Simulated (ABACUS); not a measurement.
The system is Cs.

```
Cs
1.0
    -2.55385    2.55385    9.59607
     2.55385   -2.55385    9.59607
     2.55385    2.55385   -9.59607
Cs
2
Direct
  0.50000 0.50000 0.00000
  0.25000 0.75000 0.50000
```

This isn't the form of Cs at room conditions, which is bcc.

| Quantity | Value |
| --- | --- |
| Program | ABACUS 3.10.1 |
| Task | single point |
| Functional | PBE |
| Potentials or basis | PseudoDojo NC SR 0.4.1 PBE standard |
| Cutoff | 680 eV |
| Density cutoff | 2721 eV |
| Basis | plane waves |
| k mesh | 7 × 7 × 7 |
| Occupations | fermi-dirac, width 0.05 eV |
| Spin | no spin polarisation |

On this cell: pressure 0.0 GPa; largest force under 0.003 eV/Å; band gap on the k mesh none (metal or under the smearing width).

The same run follows on a disturbed copy (atoms moved at random, drawn with an rms of 0.05 Å):

```
Cs
1.0
    -2.55385    2.55385    9.59607
     2.55385   -2.55385    9.59607
     2.55385    2.55385   -9.59607
Cs
2
Cartesian
  0.0055 0.0168 9.6082
  2.5394 0.0400 4.7716
```

Q: What does the disturbed cell give?

A: The energy (extrapolated to zero smearing) moves by +0.1 meV/atom; pressure 0.0 GPa; largest force 0.009 eV/Å; band gap on the k mesh none (metal or under the smearing width).

Forces in eV/Å, atoms in the order of the input:
```
Cs   0.000  0.000 -0.009
Cs   0.000  0.000  0.009
```

Stress tensor (GPa, compression positive):
```
 0.01  0.00  0.00
 0.00  0.02  0.00
 0.00  0.00 -0.11
```

Time and hardware: of two timed runs behind this (PBE single point; inputs of 2 atoms), the shorter took 2.2 min of wall time and the longer 6.7 min, on 4 MPI ranks of Intel Xeon Platinum 8488C (Sapphire Rapids). Launch command: `OMP_NUM_THREADS=1 mpirun -np 4 abacus > log`. The hosts were shared, so the times are rough.
